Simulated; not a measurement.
GeS: input, output and frames of a trajectory

Computed with an electronic-structure code, DFT PBE, scalar-relativistic, plane waves, PAW. Settings: plane waves to 420 eV, k-mesh 2×2×1 (shifted by 0.5, 0.5, 0.0 steps), Fermi–Dirac smearing 0.26 eV. The mesh is coarse. No spin polarisation.

32 atoms, starting at 1.06 times the perfect crystal's volume (space group Pnma); Langevin thermostat at 3000 K (friction 0.02 fs⁻¹), fixed cell; 80 steps of 3 fs. The run is short and not equilibrated.

The calculation finished and met its thresholds.

The run took 23 min on 4 threads of Intel(R) Xeon(R) Processor @ 2.50GHz (Skylake/Cascade Lake), with other jobs on the host, peak memory 1.9 GiB.

Command:
```bash
dft run input.yaml --threads 4 --pin off --max-ram 9216MiB --backend cpu --events-out ev --progress --plain --runs-dir out
```

Input:
```yaml
crystal:
  lattice:
    - [0.0, -7.4795318779, 4.5377015018]
    - [0.0, 7.4795318779, 4.5377015018]
    - [-10.9919484713, 0.0, 0.0]
  atoms:
    - { symbol: Ge, position: [0.7335036321, 0.3946607678, 0.8978514177] }
    - { symbol: Ge, position: [-0.0119134832, 0.1554705551, 0.8938228672] }
    - { symbol: Ge, position: [0.4517740252, 0.596922663, 0.898870813] }
    - { symbol: Ge, position: [0.2326400547, 0.8698178094, 0.8812861046] }
    - { symbol: Ge, position: [0.988361083, 0.8488470667, 0.1248859065] }
    - { symbol: Ge, position: [0.2892121632, 0.6240518182, 0.138572136] }
    - { symbol: Ge, position: [0.7124310705, 0.1169627421, 0.1347503918] }
    - { symbol: Ge, position: [0.4568251754, 0.3322528458, 0.079304009] }
    - { symbol: Ge, position: [0.888277971, 0.7615881679, 0.6411064402] }
    - { symbol: Ge, position: [0.1592954053, 0.52161225, 0.6165043522] }
    - { symbol: Ge, position: [0.673839892, 0.0782243522, 0.6183762121] }
    - { symbol: Ge, position: [0.431008451, 0.2602921985, 0.6105753949] }
    - { symbol: Ge, position: [0.8394061935, 0.4947157276, 0.3389768614] }
    - { symbol: Ge, position: [0.1332696608, 0.2790041295, 0.3830240701] }
    - { symbol: Ge, position: [0.6024521971, 0.7569557637, 0.3754105494] }
    - { symbol: Ge, position: [0.3508721628, 0.9967617481, 0.3602753724] }
    - { symbol: S, position: [0.9797405907, 0.5399088327, 0.1372580113] }
    - { symbol: S, position: [0.1943047639, 0.3160978995, 0.1601878332] }
    - { symbol: S, position: [0.6785018471, 0.8268654775, 0.174726366] }
    - { symbol: S, position: [0.4170011991, 0.0547892335, 0.1579921392] }
    - { symbol: S, position: [0.773875639, 0.6811433231, 0.8682415612] }
    - { symbol: S, position: [0.0755337058, 0.455886168, 0.8540256507] }
    - { symbol: S, position: [0.5389825548, 0.9006210288, 0.8775644184] }
    - { symbol: S, position: [0.3097515035, 0.2007395802, 0.8615397105] }
    - { symbol: S, position: [0.5295287003, 0.4513664997, 0.3356575716] }
    - { symbol: S, position: [0.8348001167, 0.2230409227, 0.3771113928] }
    - { symbol: S, position: [0.2906790998, 0.6933167719, 0.3575597342] }
    - { symbol: S, position: [0.0757090807, 0.9654747827, 0.3306018153] }
    - { symbol: S, position: [0.2059990767, 0.8403840058, 0.6554719776] }
    - { symbol: S, position: [0.4292308664, 0.5388858542, 0.6689249679] }
    - { symbol: S, position: [0.9206326947, 0.0491013737, 0.6344919806] }
    - { symbol: S, position: [0.7342635067, 0.3628565498, 0.6719927043] }
basis:
  ecutwfc: 420
kpoints:
  mp_grid: { grid: [2, 2, 1], shift: [0.5, 0.5, 0.0] }
hamiltonian:
  xc: pbe
scf:
  occupations: { method: fermi_dirac, width: 0.2585 }
  lower_state_search: "off"
  convergence: { dr2_threshold: 1.0e-07 }
output:
  forces: true
  stress: true
md:
  timestep: 3.0
  n_steps: 80
  ensemble: nvt_langevin
  temperature: 3000.0
  initial_velocities: maxwell_boltzmann
  seed: 22607
  friction: 0.02
```

Output (its end):
```
...
  E_closure    = -0.000000  (closes the sum)
  Σ components = -83147.969373   (vs F -83147.969373, Δ=0.00e0)
--- Forces (eV/Å), atoms counted from 1 ---
  atom   1  Ge     0.26428118    -0.20903871    -0.00711990
  atom   2  Ge    -0.22243395     0.19017728     0.33611935
  atom   3  Ge     1.04108920     0.62714876    -1.21260433
  atom   4  Ge    -0.60355577    -0.48572255     0.09984531
  atom   5  Ge     0.16915133     0.27021072    -0.74239866
  atom   6  Ge     0.60914523    -0.05452253    -0.14132062
  atom   7  Ge     0.05728156     0.56158377     0.34482817
  atom   8  Ge    -0.77555384    -0.03825669     0.00111750
  atom   9  Ge    -0.40718315    -0.36381774    -0.78513169
  atom  10  Ge    -0.68115869     0.10581434     1.21331179
  atom  11  Ge     0.28019567    -0.52193531    -0.41528213
  atom  12  Ge    -0.55629638     0.50033523     0.95636512
  atom  13  Ge    -0.88326825     0.37741894     0.08191044
  atom  14  Ge     0.17196075    -0.58761797     0.32752110
  atom  15  Ge    -0.01447639    -0.64746943    -0.79181338
  atom  16  Ge    -1.77658971     0.12729546    -0.60295002
  atom  17  S     -0.39807763     0.92967929    -0.74960267
  atom  18  S     -1.35467667    -1.92736272     0.06341708
  atom  19  S     -0.99595557    -0.52605868     0.66150381
  atom  20  S      1.59308131     0.13214455     0.31282843
  atom  21  S      1.18415724     0.48687492     1.48597121
  atom  22  S      0.57937030     0.35971543    -1.04796860
  atom  23  S     -1.13525273    -0.52547354    -0.34011828
  atom  24  S      0.61502362     0.35191803    -0.52698895
  atom  25  S      1.56794119    -0.61785949     0.18526936
  atom  26  S      1.15815809     0.24662649    -0.17632679
  atom  27  S      0.41530780    -0.76376229     0.75347074
  atom  28  S      1.27362457     0.89514103     0.80857618
  atom  29  S     -1.43127596     0.86132910     0.30781522
  atom  30  S      0.09830545    -0.06272039    -0.59939016
  atom  31  S      0.31001906     0.22495350    -0.25183589
  atom  32  S     -0.15234257     0.08326205     0.45097826
  max |Σ_I F_I| component: 1.08e-5 eV/Å
--- Stress (GPa, compression-positive) ---
        3.601484       0.372731       1.131553
        0.372731       1.061531       0.486785
        1.131553       0.486785      -2.143756
  P = ⅓ Tr σ = 0.8398 GPa (8.398 kbar)
--- MD trajectory: 80 steps, t = 0.0 → 240.0 fs ---
  final state: T = 2671.4 K   F+E_penalty+E_count = -83147.96937346 eV   E_kin = 11.049730 eV
```

Frames along the run (Å, eV/Å; dE is the potential energy from the first frame):

```xyz
32
Lattice="0.000 -7.480 4.538 0.000 7.480 4.538 -10.992 0.000 0.000" Properties=species:S:1:pos:R:3:forces:R:3 pbc="T T T" time_fs=0.00 dE_eV=0.0000 T_K=2906
Ge   -9.869   -2.534    5.119    0.369   -0.302    0.828
Ge   -9.825    1.252    0.651    0.649   -0.366    0.891
Ge   -9.880    1.086    4.759    0.754    0.113    0.673
Ge   -9.687    4.766    5.003    0.537   -0.243    0.795
Ge   -1.373   -1.044    8.337    0.142    0.027   -0.169
Ge   -1.523    2.504    4.144   -0.146    0.301   -0.332
Ge   -1.481   -4.454    3.764   -0.015   -0.628    0.091
Ge   -0.872   -0.932    3.581   -0.108    0.268   -0.086
Ge   -7.047   -0.948    7.487   -0.057   -0.122   -0.312
Ge   -6.777    2.710    3.090   -0.629    0.270   -0.065
Ge   -6.797   -4.455    3.413    0.403   -0.151   -1.064
Ge   -6.711   -1.277    3.137   -0.498    0.612    0.245
Ge   -3.726   -2.578    6.054   -0.466    0.287    0.597
Ge   -4.210    1.090    1.871    0.186   -0.469   -0.077
Ge   -4.126    1.156    6.169   -0.887   -0.361   -0.395
Ge   -3.960    4.831    6.115   -1.265   -0.053    0.235
S    -1.509   -3.290    6.896    0.052    1.328   -0.077
S    -1.761    0.911    2.316    0.404    0.373   -0.159
S    -1.921    1.110    6.831    0.781   -0.060    0.246
S    -1.737   -2.709    2.141    1.008   -0.402    0.116
S    -9.544   -0.694    6.602   -0.030   -0.349   -0.007
S    -9.387    2.845    2.411    0.304    0.134   -0.552
S    -9.646    2.705    6.532    0.117    0.741   -0.472
S    -9.470   -0.815    2.316   -0.331   -0.391   -0.875
S    -3.690   -0.585    4.451   -0.152   -0.557    0.512
S    -4.145   -4.576    4.800    0.545    0.261   -0.603
S    -3.930    3.012    4.465    0.196   -0.408    0.149
S    -3.634    6.655    4.725   -0.311    0.259   -0.486
S    -7.205    4.745    4.748   -0.597    0.012   -0.579
S    -7.353    0.820    4.393    0.066   -0.106    0.220
S    -6.974   -6.519    4.400   -1.002   -0.299    0.980
S    -7.387   -2.778    4.978   -0.017    0.281   -0.268
32
Lattice="0.000 -7.480 4.538 0.000 7.480 4.538 -10.992 0.000 0.000" Properties=species:S:1:pos:R:3:forces:R:3 pbc="T T T" time_fs=48.00 dE_eV=4.6325 T_K=2225
Ge  -10.106   -2.598    4.868    0.254   -0.800    0.282
Ge   -9.748    1.138    0.563    0.857   -0.016    0.787
Ge  -10.022    0.565    5.126   -0.206    3.571   -1.957
Ge   -9.562    4.531    5.135    0.092   -0.196   -0.965
Ge   -1.154   -0.954    8.451    0.177   -0.024   -0.360
Ge   -1.760    2.565    4.192    1.143   -0.163   -0.821
Ge   -1.606   -4.692    4.029    0.227    0.022   -0.125
Ge   -0.871   -0.937    3.844   -0.733   -0.014   -0.837
Ge   -7.037   -0.994    7.596   -0.022   -0.602    0.230
Ge   -6.640    2.399    2.820   -0.453   -0.005    0.676
Ge   -6.547   -4.452    3.830    0.460   -1.118   -1.981
Ge   -6.899   -1.190    3.129    0.784   -0.994   -1.868
Ge   -3.672   -2.209    5.989   -1.158    0.031   -0.258
Ge   -4.047    0.937    1.409   -0.425    2.042    1.710
Ge   -4.136    0.981    6.399    0.497    0.460   -0.466
Ge   -3.857    5.091    6.135   -0.836   -1.184    1.562
S    -1.769   -2.907    6.981    1.113    0.641    0.305
S    -1.783    1.629    1.691    0.378   -0.726    0.649
S    -1.752    0.954    6.873   -0.265    0.464    0.634
S    -1.609   -2.623    2.366    0.063    0.062   -0.235
S    -9.984   -0.897    6.577    0.920   -2.520    2.744
S    -8.847    2.589    2.463   -1.564    0.407   -1.223
S    -9.625    3.119    6.842    0.090   -0.790    0.400
S    -9.570   -0.937    1.729   -0.109    0.647    0.763
S    -3.334   -0.129    4.387    0.273   -0.709   -0.124
S    -4.121   -4.414    4.402    0.176    0.018    0.308
S    -3.830    3.203    4.654   -1.428   -0.365    0.720
S    -3.468    6.748    4.709    0.326   -0.857   -2.747
S    -7.149    4.674    4.788    0.084    0.155   -0.977
S    -7.797    0.379    4.268    0.610    1.983    1.313
S    -6.920   -6.724    4.628   -0.600    0.387    0.495
S    -7.200   -2.621    4.899   -0.723    0.192    1.367
32
Lattice="0.000 -7.480 4.538 0.000 7.480 4.538 -10.992 0.000 0.000" Properties=species:S:1:pos:R:3:forces:R:3 pbc="T T T" time_fs=96.00 dE_eV=5.5170 T_K=1774
Ge  -10.112   -2.898    5.171    0.863   -0.710    0.472
Ge   -9.460    1.035    0.389   -1.311    0.098    0.716
Ge  -10.260    0.522    5.361    1.299    0.957    0.513
Ge   -9.487    4.541    4.920    0.057   -0.177    1.065
Ge   -1.087   -0.827    8.361   -0.418    0.111    0.312
Ge   -1.880    2.638    4.270    0.149    0.003   -0.471
Ge   -1.923   -4.895    3.992    0.115    2.081    0.372
Ge   -0.810   -1.105    3.955    0.450   -0.481   -0.671
Ge   -7.140   -1.217    7.562    0.691    0.268   -0.359
Ge   -6.824    2.365    2.747   -0.406   -0.206    0.790
Ge   -6.566   -4.751    3.777   -1.379    2.301   -2.471
Ge   -6.879   -1.198    2.947   -0.801    0.071    0.914
Ge   -3.866   -1.887    5.611    0.064   -0.182    0.569
Ge   -4.241    1.012    1.453    0.637   -0.143   -0.557
Ge   -3.862    1.167    6.357   -1.123   -0.151   -0.079
Ge   -3.897    4.996    6.307   -0.554    0.658    0.193
S    -1.609   -2.075    6.544    0.037   -1.047   -0.415
S    -1.906    2.268    1.718   -0.607   -1.188    1.168
S    -1.599    1.146    6.874    0.426   -0.472   -0.472
S    -1.610   -2.820    2.416   -0.059   -0.293   -0.249
S    -9.482   -1.400    6.971   -1.085    1.038   -0.216
S    -9.044    2.800    2.083   -1.844    0.214    0.026
S    -9.866    3.049    6.768    0.433   -0.493   -0.540
S    -9.950   -0.850    2.015    0.661   -0.124   -1.072
S    -2.929   -0.216    4.223   -0.886    1.035   -0.721
S    -4.376   -4.387    4.025    1.783   -0.597    0.503
S    -4.127    3.182    4.831    0.579   -0.971   -0.139
S    -4.171    6.361    4.262    0.982    1.074    0.727
S    -6.988    4.677    4.707   -1.070   -0.253   -0.108
S    -8.022    0.562    4.309    1.048    0.311   -0.304
S    -7.169   -6.341    5.055    1.168   -2.771    1.336
S    -7.151   -2.650    5.010    0.102    0.038   -0.832
32
Lattice="0.000 -7.480 4.538 0.000 7.480 4.538 -10.992 0.000 0.000" Properties=species:S:1:pos:R:3:forces:R:3 pbc="T T T" time_fs=144.00 dE_eV=5.7187 T_K=2504
Ge   -9.878   -3.184    5.501    0.097    0.401    0.218
Ge   -9.730    0.647    0.360    0.103    2.190   -2.294
Ge  -10.302    1.056    5.535    0.158   -1.280   -0.989
Ge   -9.292    4.763    4.763   -0.042   -0.357    0.441
Ge   -1.256   -0.947    8.368   -0.420    0.351   -1.211
Ge   -1.894    2.613    4.241    1.154   -0.036    1.270
Ge   -1.664   -4.757    3.941    0.863   -1.381    0.353
Ge   -1.060   -1.172    3.970   -0.071    1.569   -0.803
Ge   -6.701   -1.243    7.483   -0.141    0.103    0.921
Ge   -7.155    2.371    2.931   -0.793   -0.191    0.612
Ge   -6.576   -4.730    3.579   -0.594    0.109    0.004
Ge   -7.013   -1.229    2.760   -0.490    0.624    0.831
Ge   -4.015   -1.899    5.598    0.125   -0.021   -0.066
Ge   -4.599    1.203    1.189    0.019   -0.253    0.372
Ge   -4.149    1.605    6.291   -0.577   -0.556   -0.136
Ge   -3.958    4.984    6.585   -0.871    0.291   -0.796
S    -1.223   -2.194    5.949   -0.285   -0.505    1.267
S    -2.327    2.893    2.209   -0.440   -0.503   -2.265
S    -1.844    0.962    6.475    0.367    0.040    1.926
S    -1.727   -2.987    2.538    0.675    0.922   -1.382
S    -9.514   -1.043    7.292    0.178   -0.067   -0.123
S    -9.742    2.520    2.429    0.444    0.683    0.000
S    -9.596    2.694    6.647    0.544    1.630    0.911
S    -9.606   -0.601    1.993    0.356   -3.400    2.005
S    -3.412   -0.168    4.100   -0.328   -0.959   -0.234
S    -4.034   -4.554    4.016   -0.802    0.329    0.002
S    -4.085    3.246    4.443   -0.304    0.322    1.898
S    -4.306    6.880    4.339    1.556   -0.861    0.254
S    -6.868    4.506    4.814   -0.898    0.306   -0.827
S    -7.734    0.762    4.564    0.762   -0.336   -1.040
S    -6.944   -6.904    4.987   -0.526    1.399   -0.468
S    -6.936   -2.661    4.873    0.185   -0.560   -0.653
32
Lattice="0.000 -7.480 4.538 0.000 7.480 4.538 -10.992 0.000 0.000" Properties=species:S:1:pos:R:3:forces:R:3 pbc="T T T" time_fs=192.00 dE_eV=10.0443 T_K=2236
Ge   -9.655   -3.266    5.710    0.437    0.750   -1.254
Ge   -9.722    0.813   -0.074    0.741    3.665    4.069
Ge  -10.015    1.116    5.724    0.222    0.386   -0.159
Ge   -8.971    4.974    4.960   -1.608   -1.016   -0.168
Ge   -1.541   -0.761    8.406    2.614   -0.432   -0.523
Ge   -1.984    2.719    4.363    0.174    0.193   -1.010
Ge   -1.388   -4.636    3.834   -0.128   -0.310    0.405
Ge   -1.237   -0.738    3.845   -0.416    0.008    0.480
Ge   -6.245   -1.130    7.730    0.292   -0.204   -0.012
Ge   -7.261    2.447    3.050    0.472   -2.370   -2.080
Ge   -6.815   -5.089    3.325    0.282    1.260   -1.339
Ge   -7.077   -1.143    2.992    0.284   -1.599   -1.969
Ge   -4.050   -2.143    5.405   -0.704    0.390    0.748
Ge   -4.642    1.112    1.305    0.063    0.499    0.573
Ge   -4.220    1.998    6.347   -0.555   -2.300    2.249
Ge   -3.998    5.261    6.649   -0.116    0.376   -0.108
S    -0.657   -2.194    6.221   -0.938   -0.271   -0.641
S    -2.590    3.527    1.839    0.935   -0.771    0.694
S    -1.847    0.862    6.539    0.415    0.797   -0.029
S    -1.629   -2.758    2.371   -0.155    0.140   -0.067
S   -10.078   -0.478    7.534    1.275   -2.684   -3.862
S    -9.511    2.626    2.673   -0.850   -0.732    1.021
S    -9.073    3.074    6.871   -0.762   -1.063   -0.151
S    -9.360   -1.333    2.327    0.186    0.986    0.040
S    -3.943   -0.096    3.961    1.308   -0.847   -0.729
S    -4.485   -4.311    4.423    1.368   -0.934   -1.078
S    -4.268    3.198    4.610    0.859    1.474   -1.280
S    -3.556    6.906    4.354   -4.446   -0.219    1.414
S    -6.933    3.991    4.448    1.161    2.945    1.860
S    -7.320    0.362    4.421   -0.612    2.605    2.402
S    -7.019   -6.669    4.920   -0.202   -1.254    0.231
S    -6.477   -2.830    4.557   -1.597    0.531    0.276
32
Lattice="0.000 -7.480 4.538 0.000 7.480 4.538 -10.992 0.000 0.000" Properties=species:S:1:pos:R:3:forces:R:3 pbc="T T T" time_fs=240.00 dE_eV=8.3194 T_K=2671
Ge   -9.483   -2.904    5.495    0.264   -0.209   -0.007
Ge   -9.691    1.015    0.104   -0.222    0.190    0.336
Ge  -10.040    0.931    5.898    1.041    0.627   -1.213
Ge   -8.808    4.890    5.212   -0.604   -0.486    0.100
Ge   -1.273   -0.559    8.583    0.169    0.270   -0.742
Ge   -1.883    2.925    4.438    0.609   -0.055   -0.141
Ge   -1.219   -4.557    3.942    0.057    0.562    0.345
Ge   -1.577   -0.137    3.756   -0.776   -0.038    0.001
Ge   -6.361   -1.203    8.111   -0.407   -0.364   -0.785
Ge   -7.149    2.239    2.743   -0.681    0.106    1.213
Ge   -6.921   -5.388    2.879    0.280   -0.522   -0.415
Ge   -7.140   -1.180    2.910   -0.556    0.500    0.956
Ge   -4.274   -2.318    5.427   -0.883    0.377    0.082
Ge   -4.352    1.212    1.162    0.172   -0.588    0.328
Ge   -4.237    2.039    6.558   -0.014   -0.647   -0.792
Ge   -3.883    5.339    6.859   -1.777    0.127   -0.603
S    -0.962   -1.849    6.090   -0.398    0.930   -0.750
S    -1.764    3.963    2.181   -1.355   -1.927    0.063
S    -1.345    1.353    6.824   -0.996   -0.526    0.662
S    -1.750   -2.709    2.256    1.593    0.132    0.313
S    -9.814   -0.974    7.169    1.184    0.487    1.486
S    -9.554    2.747    2.770    0.579    0.360   -1.048
S    -8.944    3.081    7.411   -1.135   -0.525   -0.340
S    -9.529   -1.393    2.754    0.615    0.352   -0.527
S    -4.252   -0.149    3.875    1.568   -0.618    0.185
S    -4.594   -4.452    4.219    1.158    0.247   -0.176
S    -4.073    3.472    4.560    0.415   -0.764    0.753
S    -4.246    6.620    4.327    1.274    0.895    0.809
S    -6.519    4.085    4.604   -1.431    0.861    0.308
S    -7.550    0.845    4.938    0.098   -0.063   -0.599
S    -7.372   -6.835    5.007    0.310    0.225   -0.252
S    -6.825   -2.722    4.663   -0.152    0.083    0.451
```